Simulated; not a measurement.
# Band structure of BaGe$_{2}$

```
Ba Ge
1.0
    -2.37750    2.37750    7.36550
     2.37750   -2.37750    7.36550
     2.37750    2.37750   -7.36550
Ba Ge
2 4
Direct
  0.00000 0.00000 0.00000
  0.75000 0.25000 0.50000
  0.41500 0.41500 0.00000
  0.16500 0.66500 0.50000
  0.33500 0.83500 0.50000
  0.58500 0.58500 0.00000
```

Atom numbers follow the list: Ba1, Ba2, Ge3, Ge4, Ge5, Ge6.

The cell is COD entry 7221211, as deposited and not checked against the literature; nothing was relaxed.

Spin–orbit coupling is left out, though it moves levels of the heavy atoms by tenths of an eV or more.

All numbers below come from DFT, PBE, all-electron LAPW, scalar-relativistic.

The runs use a Γ-centred 10×10×10 k mesh, Fermi–Dirac smearing of 0.03 eV, basis error target 1 meV/atom, no spin polarisation.

Points in fractions of the reciprocal vectors of this cell: Γ (0, 0, 0), X (0, 0, 0.5), P (0.25, 0.25, 0.25), N (0, 0.5, 0), M (0.5, 0.5, -0.5), S (0.276, 0.724, -0.276), S0 (-0.276, 0.276, 0.276). The path joins them by straight lines in the order Γ–X–P–N–Γ–M–S–S0–Γ; legs that retrace an earlier one aren't tabulated. Energies are in eV from the Fermi level.

Question: Is there a gap?

Answer: none: bands cross the Fermi level, a metal.

Question: List the levels between -14 and 4.5 eV at the symmetry points.

Answer: 
Γ: -13.16, -12.70 (×2), -12.68 (×2), -12.54, -10.68, -8.34, -7.88, -3.51, -2.56 (×2), -1.45, -1.30 (×2), -0.85, 0.89, 0.94, 2.07, 2.40 (×2), 2.95, 3.22 (×2), 3.31, 3.86 (×2), 4.06, 4.13
X: -12.97 (×2), -12.91 (×2), -12.66 (×2), -9.28 (×2), -7.12 (×2), -2.82 (×2), -1.50 (×2), -0.87 (×2), 1.40 (×2), 3.75 (×2)
P: -12.97 (×2), -12.90 (×2), -12.66 (×2), -9.28 (×2), -7.12 (×2), -2.82 (×2), -1.54 (×2), -0.79 (×2), 1.25 (×2), 4.09 (×2)
N: -13.22, -13.04, -12.79, -12.69, -12.64, -12.62, -9.54, -8.62, -7.84, -5.44, -2.90, -2.67, -2.50, -0.92, -0.87, -0.27, 0.04, 0.76, 2.33, 2.93, 3.36, 3.42, 3.75, 4.11, 4.29
M: -12.90 (×2), -12.76 (×2), -12.62 (×2), -9.87 (×2), -5.62 (×2), -2.51 (×2), -1.34 (×2), -1.29 (×2), 1.26 (×2), 1.93 (×2), 3.09 (×2), 3.40 (×2)
S: -13.23, -12.98, -12.82, -12.70, -12.63, -12.62, -9.51, -8.81, -7.65, -5.41, -3.22, -2.89, -1.53, -1.50, -0.70, -0.40, -0.29, 1.76, 2.09, 3.09, 3.10, 3.22, 3.29, 3.52
S0: -13.23, -12.98, -12.82, -12.70, -12.63, -12.62, -9.51, -8.81, -7.65, -5.41, -3.22, -2.89, -1.53, -1.50, -0.70, -0.40, -0.29, 1.76, 2.09, 3.09, 3.10, 3.22, 3.29, 3.52

Run time: the run behind this (6 atoms in its input) took 6.2 min on 2 threads (processor not recorded). The command was `dft run input.yaml --threads 2 --pin off --max-ram 6144MiB --backend cpu --events-out ev --progress --plain --runs-dir out`. The program was a development build.
